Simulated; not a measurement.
A relaxation computed with an electronic-structure code, from input to last step.

```yaml
crystal:
  lattice:
    - [4.2800109629, 0.0, 0.0]
    - [-2.1400054815, 3.7065982223, 0.0]
    - [0.0, 0.0, 5.3121778857]
  atoms:
    - { symbol: Ga, position: [0.0, 0.0, 0.0] }
    - { symbol: Ga, position: [0.3333333333, 0.6666666667, 0.6434900417] }
    - { symbol: Ga, position: [0.6666666667, 0.3333333333, 0.3565099583] }
    - { symbol: Pt, position: [0.3333333333, 0.6666666667, 0.1669197562] }
    - { symbol: Pt, position: [0.6666666667, 0.3333333333, 0.8330802438] }
basis:
  ecutwfc: 500
kpoints:
  mp_grid: { grid: [12, 12, 8] }
hamiltonian:
  xc: r2scan
scf:
  occupations: { method: gaussian, width: 0.1 }
output:
  forces: true
  stress: true
  eigenvalues: true
  write_density: true
  write_potential: true
  elf: true
  volumetric_format: npy
relax:
  adjacent_minimum: "off"
  f_tol: 0.01
  max_steps: 30
  cell: { stress_tol: 0.1, fix: [volume] }
```

```bash
dft run input.yaml --threads 1 --pin off --max-ram 2560MiB --backend cpu --events-out ev --progress --plain --runs-dir out
```

Theory: DFT r2SCAN, scalar-relativistic, plane waves, PAW.

The volume is held at 1.03 times that of the relaxed cell.

Of 4 frames 3 are shown, positions in Å and forces in eV/Å; the SCF threshold varies from step to step. Steps run on the plane waves of an earlier cell, with a Pulay correction in the pressure. The basis is chosen afresh for the last frame, the zero of the energies, and at times for earlier ones too; energy and pressure can step there, also at an unchanged geometry. Where two frames share a geometry here, they differ by under 2 meV/atom and 0.3 GPa.

```xyz
5
Lattice="4.2800 0.0000 0.0000 -2.1400 3.7066 0.0000 0.0000 0.0000 5.3122" Properties=species:S:1:pos:R:3:forces:R:3 pbc="T T T" step=1 free_energy_over_end_meV_per_atom=0.08 pressure_GPa=-4.14
Ga    0.0000    0.0000    0.0000    0.0000    0.0000    0.0000
Ga    0.0000    2.4711    3.4183    0.0000    0.0000    0.0142
Ga    2.1400    1.2355    1.8938    0.0000    0.0000   -0.0142
Pt    0.0000    2.4711    0.8867    0.0000    0.0000    0.0097
Pt    2.1400    1.2355    4.4255    0.0000    0.0000   -0.0097
5
Lattice="4.2838 0.0000 0.0000 -2.1419 3.7099 0.0000 0.0000 0.0000 5.3028" Properties=species:S:1:pos:R:3:forces:R:3 pbc="T T T" step=2 free_energy_over_end_meV_per_atom=0.02 pressure_GPa=-4.12
Ga    0.0000    0.0000    0.0000    0.0000    0.0000    0.0000
Ga    0.0000    2.4732    3.4160    0.0000    0.0000   -0.0040
Ga    2.1419    1.2366    1.8869    0.0000    0.0000    0.0040
Pt    0.0000    2.4732    0.8861    0.0000    0.0000   -0.0117
Pt    2.1419    1.2366    4.4167    0.0000    0.0000    0.0117
5
Lattice="4.2868 0.0000 0.0000 -2.1434 3.7125 0.0000 0.0000 0.0000 5.2953" Properties=species:S:1:pos:R:3:forces:R:3 pbc="T T T" step=4 free_energy_over_end_meV_per_atom=0.00 pressure_GPa=-4.10
Ga    0.0000    0.0000    0.0000    0.0000    0.0000    0.0000
Ga    0.0000    2.4750    3.4114    0.0000    0.0000   -0.0047
Ga    2.1434    1.2375    1.8839    0.0000    0.0000    0.0047
Pt    0.0000    2.4750    0.8827    0.0000    0.0000   -0.0087
Pt    2.1434    1.2375    4.4126    0.0000    0.0000    0.0087
```

The run took 75 s on 1 thread of AMD EPYC 9R45 96-Core Processor (Zen 5), with other jobs on the host, peak memory 0.93 GiB.

Spin–orbit coupling is left out, which can shift energies with elements as heavy as these.